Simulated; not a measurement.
## Energy ranking of Tl structures

The calculation used DFT PBE, scalar-relativistic, plane waves, PAW. Settings: cutoff 420 eV, Γ-centred meshes no coarser than 0.19 Å⁻¹ for metals and 0.3 Å⁻¹ for insulators (2π included), Gaussian smearing.

Temperature and zero-point effects are left out. The comparison covers the computed candidates alone. The k mesh leaves about 4 meV/atom of noise in metals. Spin–orbit coupling is left out. No run is spin-polarised.

```tsv
#	started from	space group	atoms	V (Å³/atom)	ΔE (meV/atom)	gap on mesh (eV)
1	database cell	P6_3/mmc (No. 194)	2	31.5	0	0.00
2	sites of a reported Bi cell, changed	I4/mmm (No. 139)	1	31.4	9	0.00
3	database cell	Im-3m (No. 229)	1	31.4	10	0.00
4	database cell	R-3m (No. 166)	3	31.4	15	0.00
5	omega type	P6/mmm (No. 191)	3	31.8	17	0.00
6	database cell	I-43m (No. 217)	29	31.9	19	0.00
7	database cell	P6_3/mmc (No. 194)	4	31.2	22	0.00
8	database cell	Fm-3m (No. 225)	1	31.1	24	0.00
9	beta-tungsten (A15) type	Pm-3n (No. 223)	8	31.9	48	0.00
10	black phosphorus type, changed	Fmmm (No. 69)	2	32.4	51	0.00
11	simple hexagonal type	P6/mmm (No. 191)	1	32.9	89	0.00
12	beta-tin type	I4_1/amd (No. 141)	2	33.3	97	0.00
13	alpha-boron type, changed	R-3m (No. 166)	12	35.9	127	0.00
14	simple cubic type	Pm-3m (No. 221)	1	34.4	140	0.00
15	sites of a reported C cell, changed	P6_3/mmc (No. 194)	8	41.3	161	0.00
16	sites of a reported Si cell	Ia-3 (No. 206)	8	39.3	296	0.00
17	diamond type	Fd-3m (No. 227)	2	44.9	380	0.00
```

The lowest structure: Space group P6_3/mmc (No. 194), hexagonal, a = 3.597 Å, c = 5.629 Å. Around Tl lie 12 Tl at 3.50–3.60 Å.

Space group P6_3/mmc (No. 194). a = 3.597 Å, b = 3.597 Å, c = 5.629 Å, α = 90.00°, β = 90.00°, γ = 120.00°
| atom | site | symmetry | x | y | z |
| --- | --- | --- | --- | --- | --- |
| Tl | 2c | -6m2 | 0.3333 | 0.6667 | 0.2500 |

The second: Space group I4/mmm (No. 139), tetragonal, a = 3.934 Å, c = 4.051 Å. Around Tl lie 8 Tl at 3.44 Å and 6 Tl at 3.93–4.05 Å.

Timing: 36 of the runs behind this (PBE cell relaxation) took 4.9 s to 24 min of wall time each (median 64 s), on 1 to 4 threads of various Arm Neoverse and Intel Xeon processors (where recorded). Some hosts were shared with other jobs. The program was a development build.
